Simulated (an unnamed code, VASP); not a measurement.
## One calculation of AgBr, two programs

```
Ag Br
1.0
     0.00000    2.92080    2.92080
     2.92080    0.00000    2.92080
     2.92080    2.92080    0.00000
Ag Br
1 1
Direct
  0.00000 0.00000 0.00000
  0.50000 0.50000 0.50000
```

Alike in both runs: functional PBE; k mesh 8 × 8 × 8; occupations gaussian, width 0.02 eV; no spin polarisation.

The unnamed code relaxed the structure, and its values are those at the end. VASP's run is a single point on that final structure, the one shown.

|  | VASP | unnamed code |
| --- | --- | --- |
| version | VASP 6.6.1 | unnamed code |
| potentials or method | VASP PAW PBE potentials, release 64 (Ag, Br) | scalar-relativistic, plane waves, PAW |
| plane-wave cutoff (eV) | 520 | 420 |
| valence electrons in the cell | 18 | 26 |

```csv
,VASP,unnamed code,unnamed code less VASP
gap on the k mesh at the Fermi level (eV),0.69,0.69,+0.001
least direct gap on the mesh (eV),2.44,2.44,+0.001
pressure (GPa),-0.1,0.0,+0.05
```

The two sets of potentials don't hold the same shells in valence.

A k mesh can miss the band edges. PBE gaps usually lie below the measured ones, often by a third to a half.

How long it took:

|  | unnamed code | VASP |
| --- | --- | --- |
| wall time | 5.7 s | not given |
| run on | 1 thread | 1 core |
| processor | Intel Xeon Platinum 8375C (Ice Lake) | Intel Xeon Platinum 8559C (Emerald Rapids) |
| launch command | `dft run input.yaml --threads 1 --pin off --max-ram 2048MiB --backend cpu --events-out ev --progress --plain --runs-dir out` | `mpirun -np 1 vasp_std > vasp.out` |

Each run was timed once on a host shared with other jobs, which can slow it. The unnamed code's time covers its whole relaxation, of 4 steps. The unnamed code was a development build. These times show the scale of the cost.
